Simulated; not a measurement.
TlBr:

```
Tl Br
1.0
     3.98000    0.00000    0.00000
     0.00000    3.98000    0.00000
     0.00000    0.00000    3.98000
Tl Br
1 1
Direct
  0.00000 0.00000 0.00000
  0.50000 0.50000 0.50000
```

```yaml
Program: an electronic-structure code
Task: relaxation of cell and atoms
Functional: RPBE
Dispersion: D3(BJ)
Potentials_or_basis: all-electron LAPW, scalar-relativistic
Basis_error_allowed: 0.001 eV/atom
k_mesh: 7 × 7 × 7
Occupations: fermi-dirac, width 0.05 eV
Spin: no spin polarisation
```

At the start: volume 31.52 Å³/atom.

Problem. Where does the relaxation end?

Solution. Over 6 steps the energy falls by 285.4 meV/atom and the volume is 23.30 Å³/atom (-26.1 %); space group Pm-3m (No. 221, to 0.05 Å).

The path:
```csv
step,energy change (eV),largest force (eV/Å),volume (Å³)
1,0.0000,0.0000,63.04
2,-0.3942,0.0000,54.34
3,-0.5707,0.0000,46.41
4,-0.5708,0.0000,46.69
5,-0.5709,0.0000,46.61
6,-0.5709,0.0000,46.61
```

Final structure:
```cif
data_structure
_symmetry_space_group_name_H-M 'P 1'
_symmetry_Int_Tables_number 1
_cell_length_a 3.5988
_cell_length_b 3.5988
_cell_length_c 3.5988
_cell_angle_alpha 90.000
_cell_angle_beta 90.000
_cell_angle_gamma 90.000
_cell_volume 46.61
loop_
_atom_site_label
_atom_site_type_symbol
_atom_site_fract_x
_atom_site_fract_y
_atom_site_fract_z
_atom_site_occupancy
Tl1 Tl 0.00000 0.00000 0.00000 1
Br1 Br 0.50000 0.50000 0.50000 1
```

Caveat: the volume moved by over 15 %; the volume moved by -26 % from the deposited cell, more than functionals usually miss.

The RPBE+D3(BJ) cell relaxation behind this (2 atoms in its input) took 22 s of wall time on one thread of Arm Neoverse V1, with a peak memory of 0.28 GiB. The command was `dft run input.yaml --threads 1 --pin off --max-ram 3072MiB --backend cpu --events-out ev --progress --plain --runs-dir out`. The host was shared, and the program was a development build.
